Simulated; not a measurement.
Lattice dynamics at Γ of Al2O3 (R3m)

Perturbation theory with PBEsol in a PAW code on the PBEsol cell, ground state and force constants on an 8×8×8 mesh. No spin polarisation and no zero-point or thermal motion.

It is trigonal, R3m (No. 160); a = 3.016 Å, c = 17.324 Å in the conventional setting, 9.10 Å³ an atom. Around Al lie 6 O at 1.97–1.99 Å; around Al lie 5 O at 1.74–1.96 Å; around O lie 3 Al at 1.74 Å; around O lie 4 Al at 1.93–1.99 Å; around O lie 4 Al at 1.96–1.97 Å.

Space group R3m:H (No. 160). a = 3.016 Å, b = 3.016 Å, c = 17.324 Å, α = 90.00°, β = 90.00°, γ = 120.00°
```tsv
atom	site	symmetry	x	y	z
Al	3a	3m	0.6667	0.3333	0.1404
Al	3a	3m	0.0000	0.0000	0.3067
O	3a	3m	0.6667	0.3333	0.3051
O	3a	3m	0.3333	0.6667	0.0846
O	3a	3m	0.0000	0.0000	0.1935
```

Optical modes without the longitudinal term:
```csv
ω (cm⁻¹),degeneracy,"IR intensity, summed over the level ((D/Å)²/amu)"
225,2,1.15
285,1,25.64
406,2,25.82
418,2,13.11
430,1,1.34
673,1,4.22
682,1,0.10
838,2,21.42
```

The zone-centre optical frequencies run from 225 to 838 cm⁻¹, none imaginary (the rest of the zone wasn't tested). With the long-range field the highest mode reaches 968 cm⁻¹. Of the real levels 8 are infrared active, the strongest at 406 cm⁻¹.

The electronic dielectric tensor ε∞ is 3.35 along x and y, 3.22 along z. With the ions relaxed, ε⁰ is 10.0 along x and y, 18.9 along z. Born charges, averaged over directions: Al +2.85 to +2.96, O -1.97 to -1.89 e.

For comparison, on the r2SCAN cell the mean ε∞ is 3.06 with r2SCAN (ground state on 8×8×8; least gap 5.07 eV in its run on 10×10×10 and the special points).

Run times: 7 timed runs behind this took 1.6 to 55 s of wall time each (median 4.6 s), on 4 threads of Intel Xeon 6975P-C (Granite Rapids). Among them: PBE band structure (5 atoms), 1.6 s; r2SCAN single point (5 atoms), 3 s; PBE relaxation (5 atoms), 4.3 s; PBEsol relaxation (5 atoms), 4.6 s; r2SCAN relaxation (5 atoms), 8.7 s; PBEsol phonon run, 50 s. Each time covers all that its run computed. The hosts were shared, so the times are rough. The program was a development build.
